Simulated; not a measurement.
The system is TaS2.

```
CELL_PARAMETERS angstrom
3.33852 0.00000 0.00000
-1.66926 2.89124 0.00000
0.00000 0.00000 12.55107
ATOMIC_POSITIONS crystal
Ta 0.00000 0.00000 0.75000
Ta 0.00000 0.00000 0.25000
S 0.33333 0.66667 0.37347
S 0.66667 0.33333 0.87347
S 0.66667 0.33333 0.62653
S 0.33333 0.66667 0.12653
```

The cell is a database's computed one.

- Program: an electronic-structure code
- Task: relaxation of cell and atoms
- Functional: BLYP
- Dispersion: D4
- Potentials or basis: built-in PAW
- Cutoff: 420 eV (not typed: the program's choice for these potentials)
- k mesh: 9 × 9 × 3
- Occupations: fermi-dirac, width 0.05 eV
- Spin: no spin polarisation

At the start: volume 20.19 Å³/atom.

Question: Where does the relaxation end?

Answer: It ends after 6 steps and the volume is 19.29 Å³/atom (-4.5 %); space group P6_3/mmc (No. 194, to 0.05 Å).

Step by step:
| step | energy change (eV) | largest force (eV/Å) | volume (Å³) |
| --- | --- | --- | --- |
| 1 | 0.0000 | 0.5266 | 121.15 |
| 2 | -0.0695 | 0.3901 | 115.17 |
| 3 | -0.0890 | 0.0809 | 116.46 |
| 4 | -0.0904 | 0.0085 | 115.79 |
| 5 | -0.0905 | 0.0004 | 115.72 |
| 6 | -0.0900 | 0.0004 | 115.72 |

Final structure:
```yaml
crystal:
  lattice:
    - [3.35287, 0.00000, 0.00000]
    - [-1.67644, 2.90367, 0.00000]
    - [0.00000, 0.00000, 11.88623]
  atoms:
    - { symbol: Ta, position: [0.00000, 0.00000, 0.75000] }
    - { symbol: Ta, position: [0.00000, 0.00000, 0.25000] }
    - { symbol: S, position: [0.33333, 0.66667, 0.38178] }
    - { symbol: S, position: [0.66667, 0.33333, 0.88178] }
    - { symbol: S, position: [0.66667, 0.33333, 0.61822] }
    - { symbol: S, position: [0.33333, 0.66667, 0.11822] }
```

Caveat: the plane-wave basis is chosen anew once the cell has moved, so the energies of steps on either side of that aren't comparable; the PAW data sets come from PBE, with cores solved anew for the run's functional, which leaves a small shift of forces and pressure.

Cost: the BLYP+D4 cell relaxation behind this (6 atoms in its input) took 50 s of wall time on 2 threads of Intel Xeon at 2.5 GHz (Skylake/Cascade Lake), with a peak memory of 0.46 GiB. Command: `dft run input.yaml --threads 2 --pin off --max-ram 5632MiB --backend cpu --events-out ev --progress --plain --runs-dir out`. The host was shared with other jobs. The program was a development build.
